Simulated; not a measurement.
## MnAu₄

Method: PBE, scalar-relativistic; collinear spin; PAW, 420 eV, 8×8×8 k-mesh, Gaussian smearing of 0.05 eV; PAW files: the program's generated set soft_2.

```cif
data_structure
_symmetry_space_group_name_H-M 'P 1'
_symmetry_Int_Tables_number 1
_cell_length_a 5.0590
_cell_length_b 5.0590
_cell_length_c 5.0590
_cell_angle_alpha 99.067
_cell_angle_beta 99.067
_cell_angle_gamma 133.222
_cell_volume 86.60
loop_
_atom_site_label
_atom_site_type_symbol
_atom_site_fract_x
_atom_site_fract_y
_atom_site_fract_z
_atom_site_occupancy
Au1 Au 0.39855 0.79477 0.19331 1
Au2 Au 0.20523 0.39855 0.60378 1
Au3 Au 0.79477 0.60145 0.39622 1
Au4 Au 0.60145 0.20523 0.80669 1
Mn1 Mn 0.00000 0.00000 0.00000 1
```

The chain of runs began from a structure of the Materials Project database, expanded in volume; all values here are this work's own. Such entries can be computed or ordered models and not known phases.

The geometry is fixed. Moments are started on Mn in several ways. q is the propagation vector of an order in a doubled cell, in units of this cell's reciprocal vectors; doubled cells take an equivalent mesh or are counted from a ferromagnetic run in the same cell, unless said otherwise. Energies count from the first row, the state in which the cell was relaxed.

The starts:
- ferromagnetic
- no spin polarisation
- antiparallel, q = (0, 0, 1/2)
- antiparallel, q = (0, 1/2, 0)
- antiparallel, q = (1/2, 1/2, 1/2)
- small parallel moments

(1) Which start ends lowest, and how far above it lies the solution without spin polarisation?

Answer:

(1) Lowest, alike within 0.5 meV/atom: ferromagnetic; small parallel moments (which grew into the full parallel moments). Without spin polarisation the energy is 448 meV/atom higher.

```
                            start  largest typed moment (μB)  ΔE (meV/atom)  gap on the mesh (eV)  P (GPa)  final spin moments (μB)
                    ferromagnetic                       3.50            0.0                 metal      0.0                  Mn 4.05
             no spin polarisation                       0.00          448.5                 metal     -5.8                     none
    antiparallel, q = (0, 0, 1/2)                       3.50           16.3                 metal      0.5           Mn 4.08, -4.08
    antiparallel, q = (0, 1/2, 0)                       3.50           17.1                 metal      0.5           Mn 4.09, -4.09
antiparallel, q = (1/2, 1/2, 1/2)                       3.50           19.1                 metal      0.6           Mn 4.09, -4.09
           small parallel moments                       0.50            0.0                 metal      0.0                  Mn 4.05
```

The program noted a lower state or an instability beside: antiparallel, q = (0, 0, 1/2); antiparallel, q = (0, 1/2, 0); antiparallel, q = (1/2, 1/2, 1/2). The lower rows of the table may be what it saw.

The atoms aren't at rest in: no spin polarisation (forces up to 0.23 eV/Å), so relaxing would lower that row.

Without spin polarisation the pressure is 5.8 GPa lower than in the lowest state, so the magnetic solution wants the larger cell.

Only orders that fit these small cells were tried, so the real crystal's order may be another.

 Spin–orbit coupling, which matters for such heavy elements, is left out. Site moments are of spin, integrated over atomic spheres.

A lower state of the open shells can't be excluded.

Run times: 7 of the runs behind this (inputs of 5 to 10 atoms) took 5.1 s to 2.2 min of wall time each (median 76 s), on 4 threads of Arm Neoverse V1. Among them: PBE single point (5 runs, 5 to 10 atoms), 5.1 s to 2.2 min each; PBE cell relaxation (5 atoms), 84 s. Launch command: `dft run input.yaml --threads 4 --pin off --max-ram 7168MiB --backend cpu --events-out ev --progress --plain --runs-dir out`. This isn't a like-for-like benchmark. The hosts were shared with other jobs. The program was a development build.
